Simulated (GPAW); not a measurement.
BeSe in GPAW: the effect of functional

BeSe:

```
Se Be
1.0
     0.00000    2.53500    2.53500
     2.53500    0.00000    2.53500
     2.53500    2.53500    0.00000
Se Be
1 1
Direct
  0.75000 0.75000 0.75000
  0.00000 0.00000 0.00000
```

Alike in all runs:

| Property | Result |
| --- | --- |
| Program | GPAW 26.7.0 |
| Task | dielectric tensor |
| Cutoff | 650 eV |
| Basis | pw |
| k mesh | 7 × 7 × 7 |
| Occupations | fermi-dirac, width 0.001 eV |
| Spin | no spin polarisation |

```tsv
functional	potentials or basis	gap on the mesh (eV)	dielectric constant (mean)
LDA	the program's PAW data sets (release 1.2.1) made for this functional	2.52	5.69
AM05	PAW data sets generated in the run's folder for this functional	?	?
PBEsol	PAW data sets generated in the run's folder for this functional	2.53	5.73
PBE	GPAW PAW data sets (gpaw-data 1.2.1)	2.66	5.56
```

What does the run with functional AM05 give?

gap on the mesh 2.59 eV; dielectric constant 5.66 mean.

Caveats: the long-wavelength limit can be off by a per cent or two; an odd mesh through Γ misses points on the zone boundary, where band edges often lie.

Time and hardware: 4 timed runs behind this (inputs of 2 atoms) took 95 s to 1.7 min of wall time each, on one thread of AMD EPYC 9B45 (Zen 5). The hosts were shared with other jobs, which can slow a run.
